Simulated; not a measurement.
## V2CdO4: reading a single point

```
CELL_PARAMETERS angstrom
0.00000 4.31657 4.31657
4.31657 0.00000 4.31657
4.31657 4.31657 0.00000
ATOMIC_POSITIONS crystal
Cd 0.00000 0.00000 0.00000
Cd 0.25000 0.25000 0.25000
V 0.62500 0.62500 0.62500
V 0.12500 0.62500 0.62500
V 0.62500 0.62500 0.12500
V 0.62500 0.12500 0.62500
O 0.39400 0.39400 0.39400
O 0.43200 0.85600 0.85600
O 0.39400 0.39400 0.81800
O 0.85600 0.43200 0.85600
O 0.81800 0.39400 0.39400
O 0.85600 0.85600 0.85600
O 0.39400 0.81800 0.39400
O 0.85600 0.85600 0.43200
```

Level: PBE, with U_eff = 5.21 eV on V d (all-electron-ortho-atomic projectors), collinear spin; 420 eV; 5×5×5 Γ-centred mesh; fermi-dirac occupations (width 0.1 eV); the program, fixed geometry.

Magnetic state (reached from a saved solution, and it need not be the lowest): V3 up, V4 down, V5 up, V6 down.

(1) What do density and ELF say about some of the short contacts?

(2) Is the cell too large or too small?

(3) Which atom feels the largest force, and which way?

(4) Give the spin moments.

(5) What is the character of the valence top and the conduction bottom?

(6) Give the Bader charges.

(7) What is the band gap?

Origin: a database entry at a rescaled volume. Caveats: atoms or cell far from equilibrium.

## Answers

(1) V–O at 2.01 Å: least valence density 0.59 e/Å³ and ELF 0.17 there. Cd–O at 2.15 Å: least valence density 0.53 e/Å³ and ELF 0.15 there. These are pseudo-fields; inside the PAW spheres they differ from the all-electron ones.

(2) The pressure is 15.1 GPa (compression positive), so with the atoms held at these fractions the cell would first expand; the forces are large, so a full relaxation may end otherwise.

(3) The largest is on O14 (and as large on other atoms): 1.07 eV/Å, components (-0.63, -0.70, 0.50). It makes 111° with the line to a nearest neighbour, V3 at 2.01 Å.

(4) V3 +1.85, V4 -1.85, V5 +1.85, V6 -1.85 μB of spin moment in Bader basins; net size 0.00 μB a cell.

(5) Within 0.7 eV of the edges, the states project mainly on O p (48 %) and V d (46 %) below the gap and on V d (37 %), Cd s (28 %) and O p (13 %) above it.

(6) Bader charges in e: V +1.96, Cd +1.19, O -1.28. In the mean V gives up most and O takes most.

(7) The gap is 2.40 eV, indirect or between spins (the least direct gap found is 3.04 eV).

The run behind this (14 atoms in its input) took 5.2 min (wall time) on 2 threads (processor not recorded). The program was a development build.
